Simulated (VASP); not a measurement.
# InP, self-consistent run: which settings are enough?

InP, Imm2 (no. 44), 2 atoms in the cell. TPSS; PAW potentials In_d, P (PBE set). VASP 6.6.1. The cell is changed on purpose: last atom moved by 0.05 Å along z, cell strained by +1.5% along z.

Wanted: energy within 10 meV/atom; forces within 0.05 eV/Å.

What the run is for: forces.

Caution: the series after EDIFF ran at its loose choice, so their scatter is partly unfinished convergence.

POSCAR:
```
InP
1.0
    0.0000000000      2.9305000000      2.9744575000
    2.9305000000      0.0000000000      2.9744575000
    2.9305000000      2.9305000000      0.0000000000
In P
1 1
Direct
    0.0000000000      0.0000000000      0.0000000000
    0.7585309700      0.7585309700      0.7414690300
```

The series start from Plane-wave cutoff (eV): 330; k-point mesh: 7 × 7 × 7; Precision mode (PREC): Accurate; Electronic threshold (eV): 1e-6; Bands in all (NBANDS): 19; Aspherical gradient terms in the spheres (LASPH): yes; Electronic algorithm: ALGO=Normal; Placing of the Fermi level (EFERMI): EFERMI=MIDGAP; Kinetic-energy density mixed (LMIXTAU): LMIXTAU=True. Each series keeps the choices made before it, and each single choice may use up half of a tolerance.

## Plane-wave cutoff (eV)

| Plane-wave cutoff (eV) | Energy less reference (meV/atom) | Forces, largest deviation (eV/Å) | SCF iterations | Time (s) |
|---|---|---|---|---|
| 200 | 67 | 0.000 | 20 | 43 |
| 260 | 6 | 0.002 | 21 | 71 |
| 290 | 7 | 0.001 | 21 | 69 |
| 330 | 10 | 0.001 | 19 | 98 |
| 380 | 13 | 0.001 | 19 | 96 |
| 450 | 13 | 0.001 | 19 | 120 |
| 540 | 6 | 0.000 | 22 | 139 |
| 680 (reference) | 0 | 0.000 | 24 | 252 |

Chosen: 680; the next looser run is off by more than half of the tolerance, so convergence isn't shown beyond this value.

## k-point mesh

| k-point mesh | Energy less reference (meV/atom) | Forces, largest deviation (eV/Å) | SCF iterations | Time (s) |
|---|---|---|---|---|
| 2 × 2 × 2 | 889 | 0.022 | 21 | 38 |
| 3 × 3 × 3 | 195 | 0.008 | 20 | 43 |
| 4 × 4 × 4 | 54 | 0.003 | 28 | 101 |
| 5 × 5 × 5 | 17 | 0.001 | 18 | 92 |
| 7 × 7 × 7 | 2 | 0.000 | 24 | 252 |
| 8 × 8 × 8 | 1 | 0.000 | 23 | 350 |
| 10 × 10 × 10 | 0 | 0.000 | 22 | 582 |
| 13 × 13 × 13 (reference) | 0 | 0.000 | 22 | 1156 |

Chosen: 7 × 7 × 7, the loosest value from which every tighter one stays within half of the tolerance.

## Precision mode (PREC)

| Precision mode (PREC) | Energy less reference (meV/atom) | Forces, largest deviation (eV/Å) | SCF iterations | Time (s) |
|---|---|---|---|---|
| Low | 0 | 0.002 | 18 | 93 |
| Normal | 0 | 0.000 | 22 | 117 |
| Accurate (reference) | 0 | 0.000 | 24 | 252 |

Chosen: Low.

## Electronic threshold (eV)

| Electronic threshold (eV) | Energy less reference (meV/atom) | Forces, largest deviation (eV/Å) | SCF iterations | Time (s) |
|---|---|---|---|---|
| 0.001 | 0 | 0.000 | 13 | 69 |
| 0.0001 | 0 | 0.000 | 17 | 91 |
| 1e-5 | 0 | 0.000 | 18 | 92 |
| 1e-6 | 0 | 0.000 | 18 | 93 |
| 1e-7 (reference) | 0 | 0.000 | 19 | 97 |

Chosen: 0.001.

## Bands in all (NBANDS)

| Bands in all (NBANDS) | Energy less reference (meV/atom) | Forces, largest deviation (eV/Å) | SCF iterations | Time (s) |
|---|---|---|---|---|
| 10 | 0 | 0.000 | 13 | 38 |
| 11 | 0 | 0.001 | 13 | 42 |
| 13 | 0 | 0.000 | 14 | 51 |
| 15 | -1 | 0.000 | 16 | 66 |
| 19 | 0 | 0.000 | 13 | 69 |
| 29 (reference) | 0 | 0.000 | 13 | 103 |

Chosen: 10.

## Aspherical gradient terms in the spheres (LASPH)

| Aspherical gradient terms in the spheres (LASPH) | Energy less reference (meV/atom) | Forces, largest deviation (eV/Å) | SCF iterations | Time (s) |
|---|---|---|---|---|
| no | 2 | 0.004 | 13 | 35 |
| yes (reference) | 0 | 0.000 | 13 | 38 |

Chosen: no.

## Electronic algorithm

| Electronic algorithm | Energy less reference (meV/atom) | Forces, largest deviation (eV/Å) | SCF iterations | Time (s) |
|---|---|---|---|---|
| ALGO=Normal | 0 | 0.000 | 13 | 35 |
| ALGO=Fast | 0 | 0.009 | 16 | 56 |
| ALGO=VeryFast | 0 | 0.001 | 20 | 71 |
| ALGO=All ISEARCH=1 | 0 | 0.002 | 12 | 37 |
| ALGO=All ISEARCH=0 | 0 | 0.002 | 12 | 40 |
| ALGO=Damped TIME=0.4 | 0 | 0.000 | 23 | 56 |
| ALGO=Damped TIME=0.1 | 24 | 0.019 | 30 | 71 |
| ALGO=Old Fast | 0 | 0.003 | 16 | 56 |

Chosen: ALGO=Normal; no other choice that stays within half of the tolerance saves 30 % of the time.

All of these runs have EDIFF = 0.001, as chosen above, so part of the differences may be unfinished self-consistency or another electronic state.

## Placing of the Fermi level (EFERMI)

| Placing of the Fermi level (EFERMI) | Energy less reference (meV/atom) | Forces, largest deviation (eV/Å) | SCF iterations | Time (s) |
|---|---|---|---|---|
| EFERMI=MIDGAP | 0 | 0.000 | 13 | 35 |
| EFERMI=LEGACY | 0 | 0.000 | 13 | 34 |

Chosen: EFERMI=MIDGAP.

## Kinetic-energy density mixed (LMIXTAU)

| Kinetic-energy density mixed (LMIXTAU) | Energy less reference (meV/atom) | Forces, largest deviation (eV/Å) | SCF iterations | Time (s) |
|---|---|---|---|---|
| LMIXTAU=True | 0 | 0.000 | 13 | 35 |
| LMIXTAU=False | 0 | 0.000 | 10 | 28 |

Chosen: LMIXTAU=False; it saves 7.0 s of 35.

## All choices together

| Input | Energy less reference (meV/atom) | Forces, largest deviation (eV/Å) | Time (s) |
|---|---|---|---|
| the program's defaults (naive) | 60 | 0.006 | 3.4 |
| chosen settings | 4 | 0.007 | 28 |
| reference settings throughout | 0 | 0.000 | 1827 |

The chosen settings stay within the tolerance of the reference run, but the reference itself isn't shown to be converged in: Plane-wave cutoff (eV).

Values of the reference run: Forces: 0, 0, 0.3988, 0, 0, -0.3988 eV/Å.

## The input

INCAR:
```
SYSTEM = InP
METAGGA = TPSS ; ISMEAR = 0
SIGMA = 0.03 ; LWAVE = .False.
LCHARG = .False. ; ISIF = 2
PREC = Low ; LASPH = .False.
LREAL = .False. ; ALGO = Normal
EDIFF = 0.001 ; NELM = 120
GGA_COMPAT = .False. ; ENCUT = 680
EFERMI = MIDGAP ; LMIXTAU = .False.
KPAR = 2 ; NBANDS = 10
```

KPOINTS:
```
Automatic mesh
0
Gamma
  7 7 7
  0 0 0
```

Commands:
```
cat potpaw_PBE.64/In_d/POTCAR potpaw_PBE.64/P/POTCAR > POTCAR
mpirun -np 2 vasp_std > vasp.out
```

The chosen input took VASP 6.6.1 28 s on 2 cores (AMD EPYC 7R13 (Zen 3)), a shared host.

## An input that fails: smearing far too wide

It runs to its end, but against the unchanged starting input it is off by 125 meV/atom in the energy, 0.047 eV/Å in the forces.

Changes against the starting input:
```
- SIGMA = 0.03
- NELM = 120
+ SIGMA = 2.0
+ NELM = 57
```
